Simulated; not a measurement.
Formation energy of VAu₄

Computed with an electronic-structure code (plane waves, PAW, 420 eV cutoff): PBE, scalar-relativistic, collinear spin, 8×8×4 k-mesh, Gaussian smearing of 0.05 eV. The datasets are the program's generated set soft_2.

The chain of runs began from a structure of the Materials Project database, expanded in volume; all values here are this work's own. Such entries can be computed or ordered models and not known phases.

The structure is tetragonal, space group I4/m (No. 87). The conventional cell has a = 6.527 Å, b = 6.527 Å, c = 4.050 Å, α = 90.00°, β = 90.00°, γ = 90.00°. Au (site symmetry m) is surrounded by 9 Au at 2.84 to 3.00 Å and 3 V at 2.88 to 2.91 Å. V (site symmetry 4/m) has 12 Au at 2.88 to 2.91 Å as nearest neighbours. (Shells end 15 % past the nearest neighbour.)

The elements were computed in their standard states with the same datasets, cutoff and functional. The compound's run is antiferromagnetic, with site spin moments V 2.21, -2.21 μB. Total energies depend on the potentials used, so only differences within one code and one set of settings carry meaning.

Energy of the relaxed cell (10 atoms, smearing extrapolated to zero): -111019.667 eV. Elements, in eV/atom: Au -13149.329, V -2912.411.

**Question.** What is the formation energy?

**Answer.** [-111019.667 − (8 × -13149.329 + 2 × -2912.411)] / 10 = -0.02 eV/atom, or -2 kJ per mole of atoms.

The value is for 0 K, without zero-point energy. A negative value shows stability against the elements alone, not against other compounds or structures.

For elements this heavy, spin–orbit coupling would shift levels and gaps; it isn't included here. The run wasn't fully tested for a lower electronic state. Site moments are of spin, integrated over atomic spheres.

The run behind this (10 atoms in its input, 2 SCF iterations) took 3 min on 4 threads of Arm Neoverse V2, with a peak memory of 3.6 GiB. Command: `dft run input.yaml --threads 4 --pin off --max-ram 7168MiB --backend cpu --events-out ev --progress --plain --runs-dir out`. The host was shared, and the program was a development build.
